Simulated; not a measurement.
## Structures of TiRh: which is lowest?

Plane-wave DFT with scalar-relativistic PAW potentials, cutoff 500 eV, Γ-centred meshes chosen by cell and gap, Gaussian smearing with energies taken to zero width. Every cell was relaxed (cell and atoms) in a run of its own, within the symmetry of its start. Functional: r2SCAN.

Relaxed structures (starts from databases or built by putting these elements on another compound's sites):
A. P6/mmm, 6 atoms in the computed cell, a = 5.374 Å, c = 4.102 Å; sites (symmetry × multiplicity) Rh mmm × 3, Ti -6m2 × 2 + 6/mmm × 1; start: built
B. Pm-3m, 2 atoms in the computed cell, a = 3.090 Å; sites (symmetry × multiplicity) Ti m-3m × 1, Rh m-3m × 1; start: built
C. P4/mmm, 2 atoms in the computed cell, a = 2.948 Å, c = 3.385 Å; sites (symmetry × multiplicity) Ti 4/mmm × 1, Rh 4/mmm × 1; start: database

Q: Rank them by energy. Could pressure change the order?

A:
| structure | group | E − E(lowest) (meV/atom) | V (Å³/atom) | gap on mesh (eV) |
| --- | --- | --- | --- | --- |
| C | P4/mmm | 0.0 | 14.72 | 0.00 |
| B | Pm-3m | 23.2 | 14.76 | 0.00 |
| A | P6/mmm | 308 | 17.10 | 0.00 |

C is lowest, 23 meV/atom under B. The two lowest differ in volume by under 3 %, too little for a first-order estimate of what pressure does to that pair (other pairs aren't weighed here); with rigid cells even 3 % in favour of the higher one would need about 8 GPa. Other structures may lie lower than all of these, and vibrations aren't counted.

Run times: 3 timed runs behind this (r2SCAN cell relaxation; inputs of 2 to 6 atoms) took 28 s to 3.7 min of wall time each, on 1 to 2 threads of various Arm Neoverse and Intel Xeon processors. Launch command of the longest: `dft run input.yaml --threads 1 --pin off --max-ram 2560MiB --backend cpu --events-out ev --progress --plain --runs-dir out`. The hosts were shared, and the program was a development build.
